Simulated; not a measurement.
**Li2Cr2O7: Quadrupolar parameters**

The cell is a Materials Project structure (computed, not necessarily an observed phase), taken as it stands.

```
Li Cr O
1.0
     3.69733   -4.09968    0.00000
     3.69733    4.09968    0.00000
    -3.66909    0.00000    9.25503
Li Cr O
4 4 14
Direct
  0.37864 0.72789 0.47897
  0.27211 0.62136 0.02103
  0.72789 0.37864 0.97897
  0.62136 0.27211 0.52103
  0.17867 0.21238 0.20878
  0.21238 0.17867 0.70878
  0.78762 0.82133 0.29122
  0.82133 0.78762 0.79122
  0.28326 0.98274 0.11933
  0.09755 0.40305 0.11155
  0.39394 0.36480 0.35893
  0.98274 0.28326 0.61933
  0.90804 0.09196 0.25000
  0.40305 0.09755 0.61155
  0.36480 0.39394 0.85893
  0.63520 0.60606 0.14107
  0.59695 0.90245 0.38845
  0.09196 0.90804 0.75000
  0.01726 0.71674 0.38067
  0.60606 0.63520 0.64107
  0.90245 0.59695 0.88845
  0.71674 0.01726 0.88067
```

Atoms are numbered from 1 in the order listed; like atoms form one site, named after its first atom.

Level of theory: DFT, PBE, plane waves and PAW, scalar-relativistic, 420 eV cutoff, Γ-centred 5×5×3 k-points, Fermi–Dirac smearing 0.02 eV.

Conventions: |V_zz| ≥ |V_yy| ≥ |V_xx|, η = (V_xx − V_yy)/V_zz, C_Q = eQV_zz/h. Directions are in the Cartesian axes of the cell vectors above, for the atom listed; none is given where the gradient is under 0.02 or η is above 0.95.

```
site  first atom                                          first shell  V_zz (10²¹ V/m²)     η  direction of V_zz (x, y, z)
  Li           1                                   5 O at 1.98–2.11 Å             0.057  0.88             0.84 -0.19 -0.50
  Cr           5                                   4 O at 1.61–1.75 Å              3.85  0.33             0.91 -0.39 -0.15
  O9           9           1 Cr at 1.61 Å, 1 Li at 1.98 Å, angle 154°             -4.07  0.49             -0.06 -0.48 0.88
 O10          10  1 Cr at 1.62 Å, 1 Li at 1.98 Å; also 1 Li at 2.11 Å             -4.23  0.83               0.24 0.46 0.86
 O11          11                  1 Cr at 1.63 Å, 2 Li at 2.00–2.09 Å             -4.01  0.70              0.26 0.96 -0.04
 O13          13                           2 Cr at 1.75 Å, angle 139°              6.16  0.39              0.97 0.00 -0.25
```

At O9 V_zz stands upright on the plane of its two bonds (within 3°). At O13 V_zz runs parallel to the line that joins its two neighbours (within 1°).

With these PAW files V_zz is typically within 2 to 3 % of all-electron values, but misses above 10 % occur on Li.

Run time: the run behind this (22 atoms in its input) took 71 s of wall time on one thread of Arm Neoverse V1. Launch command: `dft run input.yaml --threads 1 --pin off --max-ram 2560MiB --backend cpu --events-out ev --progress --plain --runs-dir out`. The host was shared with other jobs. The program was a development build.
